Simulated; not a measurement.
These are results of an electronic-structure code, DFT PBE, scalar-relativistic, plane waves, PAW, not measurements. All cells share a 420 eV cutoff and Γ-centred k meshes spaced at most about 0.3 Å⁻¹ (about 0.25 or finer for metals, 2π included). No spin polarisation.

Each guess is relaxed in cell and atoms at zero pressure, on a coarse mesh first where it starts far from rest and then on a converged one. The steps can't lower the symmetry of the start, but it can rise. Energies are static (0 K, no zero-point motion).

Two unrelaxed guesses for MoAs2:

A.

```
Mo As
1.0
     3.27941    0.00000    0.00000
    -1.63970    2.84005    0.00000
     0.00000    0.00000    5.99579
Mo As
1 2
Direct
  0.00000 0.00000 0.00000
  0.33333 0.66667 0.25000
  0.66667 0.33333 0.75000
```

B.

```
Mo As
1.0
     1.91131    1.10350    6.24231
    -1.91131    1.10350    6.24231
     0.00000   -2.20699    6.24231
Mo As
1 2
Direct
  0.00000 0.00000 0.00000
  0.25000 0.25000 0.25000
  0.75000 0.75000 0.75000
```

Task: Do they relax into the same structure? If not, which is lower?

Result: No. A ends lower, by 57 meV/atom. A: P-3m1 at 18.6 Å³/atom → P-3m1 (cadmium iodide type) at 17.7 Å³/atom; B: R-3m at 26.3 Å³/atom → R-3m at 20.1 Å³/atom. Counting As atoms around Mo (those within 1.25 times the shortest such distance or 1.15 times the sum of covalent radii), the end of A and the end of B both have Mo 6. End of A. Conventional cell: a = 3.254 Å, c = 5.789 Å. Mo is surrounded by 6 As at 2.56 Å and 6 Mo at 3.25 Å; As has 3 Mo at 2.56 Å, 3 As at 2.97 Å and 6 As at 3.25 Å. End of B. Conventional cell: a = 3.129 Å, c = 21.310 Å. Around Mo lie 6 As at 2.59 Å and 6 Mo at 3.13 Å; As is surrounded by 3 Mo at 2.59 Å and 6 As at 3.13 Å.

Ends held by symmetry can be saddle points. Neither end is the lowest form computed: that has space group C2/m (No. 12), is reached from a cell as deposited in COD and lies 144 meV/atom below the better end. No dispersion correction is applied, so the spacing and binding between layers, chains or molecules are poorly described (R-3m), and this can change margins and order among such cells. Some candidate types were left out of the draw beforehand, so a known form may be missing.
